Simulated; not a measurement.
Debugging an equation of state with a fit of Ti₂CN, space group R-3m (the Python package of the program (0.2.0)).

Script `eos_ti2cn.py`:
```python
"""Bulk modulus of Ti2CN from an E(V) curve."""

import dft as az
import numpy as np

vectors0 = np.array([
    [1.51362, 0.87389, 4.95553],
    [-1.51362, 0.87389, 4.95553],
    [0.0, -1.74778, 4.95553],
])
sites = [
    ("Ti", [0.74923, 0.74923, 0.74923]),
    ("Ti", [0.25077, 0.25077, 0.25077]),
    ("C", [0.0, 0.0, 0.0]),
    ("N", [0.5, 0.5, 0.5]),
]


def make_crystal(cell):
    crystal = az.Crystal(lattice=az.Lattice(cell))
    for symbol, position in sites:
        crystal = crystal.atom(symbol, position)
    return crystal

# uniform scaling of the cell
volumes, energies = [], []
for scale in np.linspace(0.94, 1.06, 7):
    cell = vectors0 * scale ** (1 / 3)
    model = (
        make_crystal(cell).calculation()
        .functional("r2scan")
        .occupations("fermi_dirac")
        .scf(tolerance=1e-09)
        .basis(500)
        .kpoints(9, 9, 9)
    )
    data = model.run(threads=1).report
    volumes.append(abs(np.linalg.det(cell)) / len(sites))
    energies.append(data["free_energy_ev"] / len(sites))
    print(f"V = {volumes[-1]:8.4f} A^3/atom  F = {energies[-1]:.5f} eV/atom")

# third-order Birch-Murnaghan: a cubic in V^(-2/3)
x = np.array(volumes) ** (-2 / 3)
poly = np.polynomial.Polynomial.fit(x, energies, 3).convert()
roots = poly.deriv().roots()
x0 = min((r.real for r in roots if abs(r.imag) < 1e-9 and poly.deriv(2)(r.real) > 0), key=lambda r: abs(r - x.mean()))
v0 = x0 ** -1.5
b0 = 4 / 9 * poly.deriv(2)(x0) * v0 ** (-7 / 3) * 160.21766
b1 = 4 + 2 / 3 * x0 * poly.deriv(3)(x0) / poly.deriv(2)(x0)
print(f"V0 = {v0:.4f} A^3/atom, B0 = {b0:.1f} GPa, dB/dP = {b1:.2f}")
```

Output of `python eos_ti2cn.py`:
```text
Traceback (most recent call last):
  File "eos_ti2cn.py", line 30, in <module>
    make_crystal(cell).calculation()
    ~~~~~~~~~~~~^^^^^^
  File "eos_ti2cn.py", line 20, in make_crystal
    crystal = az.Crystal(lattice=az.Lattice(cell))
                                 ~~~~~~~~~~^^^^^^
TypeError: Lattice.__init__() takes 1 positional argument but 2 were given
```

Why does it end like this?

The fault: a lattice is made by Lattice.of, not by the class itself. The change:

```diff
--- before
+++ after
@@ -19,3 +19,3 @@
 def make_crystal(cell):
-    crystal = az.Crystal(lattice=az.Lattice(cell))
+    crystal = az.Crystal(lattice=az.Lattice.of(cell))
     for symbol, position in sites:
```

The mended script runs so:

```console
$ python eos_ti2cn.py
DeckWarning: crystal.lattice, of which some number shows no typed digit to judge by, misses the space group found at crystal.symmetry.tolerance 1.0e-5 by more than rounding, which is why this is a warning: the operation that it misses by the most changes a [...]
V =   9.2424 A^3/atom  F = -1412.78668 eV/atom
V =   9.4390 A^3/atom  F = -1412.80486 eV/atom
V =   9.6357 A^3/atom  F = -1412.81470 eV/atom
V =   9.8323 A^3/atom  F = -1412.81703 eV/atom
V =  10.0289 A^3/atom  F = -1412.81255 eV/atom
V =  10.2256 A^3/atom  F = -1412.80195 eV/atom
V =  10.4222 A^3/atom  F = -1412.78582 eV/atom
V0 = 9.7981 A^3/atom, B0 = 280.3 GPa, dB/dP = 4.10
```
(Warnings from the package without file and line, shortened, repeats left out.)

Caveats:
- Total energies depend on the potentials; only differences at equal settings carry meaning.
- Spin is left out of this run.
- Shape and fractional positions are held along the curve, so the bulk modulus is an upper value where they are free to relax.
- For a metal this k-point mesh is coarse: on a finer one energies can move by several to tens of meV an atom and pressures by half a GPa or more, differences at one mesh by less.
- This cell is a computed structure, which may not be the phase found in nature.
- Hardware and time: 68 s on 1 thread of Arm Neoverse V1 (shared host), peak memory 0.51 GiB.
